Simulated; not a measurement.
Crystal: CaPt5.

```
Pt Ca
1.0
     5.35566    0.00000    0.00000
    -2.67783    4.63814    0.00000
     0.00000    0.00000    4.39443
Pt Ca
5 1
Direct
  0.00000 0.50000 0.50000
  0.50000 0.50000 0.50000
  0.50000 0.00000 0.50000
  0.66667 0.33333 0.00000
  0.33333 0.66667 0.00000
  0.00000 0.00000 0.00000
```

The cell comes from a database or a generator and needn't be the stable form of this composition.

| Quantity | Value |
| --- | --- |
| Program | unnamed code |
| Task | single point |
| Functional | PBE |
| Potentials or basis | built-in PAW |
| Cutoff | 420 eV (not typed: the program's choice for these potentials) |
| k mesh | 6 × 6 × 6 |
| Occupations | fermi-dirac, width 0.05 eV |
| Spin | no spin polarisation |

On this cell: pressure 3.6 GPa; largest force under 0.003 eV/Å; band gap on the k mesh none (metal or under the smearing width).

The same run follows on a disturbed copy (atoms moved at random, drawn with an rms of 0.05 Å):

```xyz
6
Lattice="5.3557 0.0000 0.0000 -2.6778 4.6381 0.0000 0.0000 0.0000 4.3944" Properties=species:S:1:pos:R:3 pbc="T T T"
Pt   -1.3373    2.3598    2.2110
Pt    1.3063    2.3001    2.2046
Pt    2.6740    0.0131    2.1827
Pt    2.6652    1.5088   -0.0168
Pt    0.0053    3.0574    0.0125
Ca    0.0520    0.0391    0.0203
```

What changes?

The energy (extrapolated to zero smearing) moves by +8.6 meV/atom; pressure 3.9 GPa; largest force 0.845 eV/Å; band gap on the k mesh none (metal or under the smearing width).

Forces on the atoms (eV/Å):
```
Pt  -0.743 -0.372 -0.152
Pt   0.510  0.098 -0.090
Pt   0.220 -0.171  0.113
Pt   0.210  0.383  0.311
Pt   0.055  0.356 -0.175
Ca  -0.253 -0.295 -0.006
```

Stress tensor (GPa, compression positive):
```
 3.60 -0.05  0.05
-0.05  3.55 -0.03
 0.05 -0.03  4.54
```

Cost: of two timed runs behind this (PBE single point; inputs of 6 atoms), the shorter needed 4.1 s of wall time and the longer 28 s, on 2 threads of Arm Neoverse V2. Launch command: `dft run input.yaml --threads 2 --pin off --max-ram 5120MiB --backend cpu --events-out ev --progress --plain --runs-dir out`. The hosts were shared, and the program was a development build.
